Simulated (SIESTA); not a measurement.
# NbRu under changes of volume

One of the cells (16.155 Å³/atom); the others are scaled copies at fixed shape and fractional positions:

```
Ru Nb
1.0
     2.32893   -1.63712    0.00000
     2.32893    1.63712    0.00000
    -0.01449    0.00000    4.23709
Ru Nb
1 1
Direct
  0.50000 0.50000 0.50000
  0.00000 0.00000 0.00000
```

The cell comes from a database or a generator and needn't be the stable form of this composition.

- Program: SIESTA 5.4.2
- Functional: LDA
- Potentials or basis: PseudoDojo 0.4 standard (LDA files)
- Basis: DZP (energy shift 0.003 Ry; two zetas on semicore shells)
- Grid cutoff: 800 Ry
- Energy shift: 0.003 Ry
- k mesh: 10 × 10 × 6
- Occupations: fermi-dirac, width 0.05 eV
- Spin: no spin polarisation

| volume (Å³/atom) | energy over the lowest point (meV/atom) | pressure (GPa) |
| --- | --- | --- |
| 15.186 | 0.00 | 2.7 |
| 15.509 | 0.41 | -2.8 |
| 15.832 | 11.37 | -7.8 |
| 16.155 | 31.77 | -12.2 |
| 16.478 | 60.58 | -16.1 |
| 16.801 | ? | ? |
| 17.124 | 139.74 | -22.7 |

**Question.** What does the run at 16.801 Å³/atom give?

**Answer.** Energy over the lowest point 96.84 meV/atom; pressure -19.6 GPa.

Worked out: A Birch-Murnaghan fit of order 3 (a polynomial in V^(-2/3)) to the other rows has its minimum at 15.33 Å³/atom with B0 = V·E''(V) = 265 GPa and B' = 4.5 at fixed shape and positions, which overstates the stiffness. It gives 96.83 meV/atom at 16.801 Å³/atom, against the run's 96.84, and -dE/dV = -19.7 GPa, against -19.6.

Energies are extrapolated to zero smearing.

Caveats: the basis of atomic orbitals isn't converged, which shifts pressures, moduli and gaps.

Timing: 7 timed runs behind this (LDA single point; inputs of 2 atoms) took 90 to 97 s of wall time each (median 94 s), on one thread of Intel Xeon Platinum 8488C (Sapphire Rapids). Launch command of the longest: `siesta NbRu.fdf > NbRu.out 2>&1`. The hosts were shared, so the times are rough.
